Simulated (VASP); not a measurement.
A run of VASP 6.6.1 is set up as follows.

File INCAR:

```
SYSTEM = In2Pt
ALGO = Fast ; EDIFF = 1E-6
ENCUT = 520 ; GGA = CA
ISIF = 2 ; ISMEAR = 0
LASPH = .TRUE. ; LCHARG = .FALSE.
LREAL = .FALSE. ; LWAVE = .FALSE.
NBANDS = 25 ; NELM = 100
PREC = Accurate ; SIGMA = 0.1
```

The input KPOINTS:

```
k-points
0
G
  12 12 12
  0 0 0
```

POSCAR

```
In2Pt
1.0
    0.0000000000      3.2275980600      3.2275980600
    3.2275980600      0.0000000000      3.2275980600
    3.2275980600      3.2275980600      0.0000000000
In Pt
2 1
Direct
    0.2500000000      0.2500000000      0.2500000000
    0.7500000000      0.7500000000      0.7500000000
    0.0000000000      0.0000000000      0.0000000000
```

Potentials or basis: VASP PAW LDA potentials, release 64 (In_d, Pt).

The run is started by

```sh
$ cat potpaw_LDA.64/In_d/POTCAR potpaw_LDA.64/Pt/POTCAR > POTCAR
$ mpirun -np 1 vasp_std > vasp.out
```

**Question.** What does it give for the pressure?

**Answer.** -6.3 GPa.

**Question.** What does it give for the band gap on the k mesh?

**Answer.** None (metal or under the smearing width).

The run has no spin-orbit coupling, so splittings on Pt are missing.

Cost: the LDA single point behind this (3 atoms in its input) took 64 s on one MPI rank of Intel Xeon 6975P-C (Granite Rapids). The host was shared with other jobs, which can slow a run.
